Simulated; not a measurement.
# Choice of functional: Fe

```
CELL_PARAMETERS angstrom
-1.43900 1.43900 1.43900
1.43900 -1.43900 1.43900
1.43900 1.43900 -1.43900
ATOMIC_POSITIONS crystal
Fe 0.00000 0.00000 0.00000
```

The conventional cell has a = 2.878 Å, b = 2.878 Å, c = 2.878 Å, α = 90.00°, β = 90.00°, γ = 90.00°. Around Fe (atom 1) lie 8 Fe at 2.49 Å.

The cell comes from COD entry 9013474, which wasn't checked; take it as a given geometry. It was measured hot, at 722 K.

One fixed cell is solved with several functionals by LAPW (all electrons), scalar-relativistically. A positive pressure means that the functional wants a larger cell.

Numerical set-up: a Γ-centred 20×20×20 k mesh, Fermi–Dirac smearing of 0.05 eV, basis error target 0.25 meV/atom, spin-polarised from start moments Fe 3 μB.

```tsv
setting	P (GPa)	spin moment on Fe (μB)	lowest spin-up level at Γ above −25 eV, from the valence-band top or, without a gap, the Fermi level (eV)
PBE	-8.44	2.30	-8.22
LDA	-24.40	2.27	-8.33
PBEsol	-17.05	2.30	-8.29
r²SCAN	-2.27	2.80	-8.52
```

Run times: 4 timed runs behind this needed 49 to 70 s of wall time each, on one thread (processor not recorded). The program was a development build.
